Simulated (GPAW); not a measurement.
The system is LiHPd.

```
Pd Li H
1.0
     2.77947    0.00000    0.00000
     0.00000    2.77947    0.00000
     0.00000    0.00000    3.90432
Pd Li H
1 1 1
Direct
  0.00000 0.00000 0.00000
  0.50000 0.50000 0.50000
  0.50000 0.50000 0.00000
```

The cell comes from a database or a generator and needn't be the stable form of this composition.

```yaml
Program: GPAW 26.7.0
Task: single point
Functional: PBE
Potentials_or_basis: GPAW PAW data sets (gpaw-data 1.2.1)
Cutoff: 800 eV
Basis: pw
k_mesh: 10 × 10 × 7
Occupations: fermi-dirac, width 0.05 eV
Spin: no spin polarisation
```

On this cell: pressure 2.9 GPa; largest force under 0.003 eV/Å; band gap on the k mesh none (metal or under the smearing width).

The same run follows on a disturbed copy (atoms moved at random, drawn with an rms of 0.05 Å):

```
Pd Li H
1.0
     2.77947    0.00000    0.00000
     0.00000    2.77947    0.00000
     0.00000    0.00000    3.90432
Pd Li H
1 1 1
Direct
  0.98914 0.01365 0.99681
  0.50689 0.50730 0.49714
  0.51449 0.51445 0.99723
```

Problem. What changes?

Solution. The energy (extrapolated to zero smearing) moves by +1.4 meV/atom; pressure 3.0 GPa; largest force 0.140 eV/Å; band gap on the k mesh none (metal or under the smearing width).

Forces on the atoms (eV/Å):
```
Pd   0.138 -0.021  0.005
Li  -0.067  0.023 -0.002
H   -0.070 -0.001 -0.003
```

Stress tensor (GPa, compression positive):
```
3.12 0.00 0.00
0.00 3.20 0.00
0.00 0.00 2.78
```

Of two timed runs behind this (PBE single point; inputs of 3 atoms), the shorter needed 65 s of wall time and the longer 3.8 min, on one thread of Intel Xeon Platinum 8259CL (Skylake/Cascade Lake). The hosts were shared with other jobs, which can slow a run.
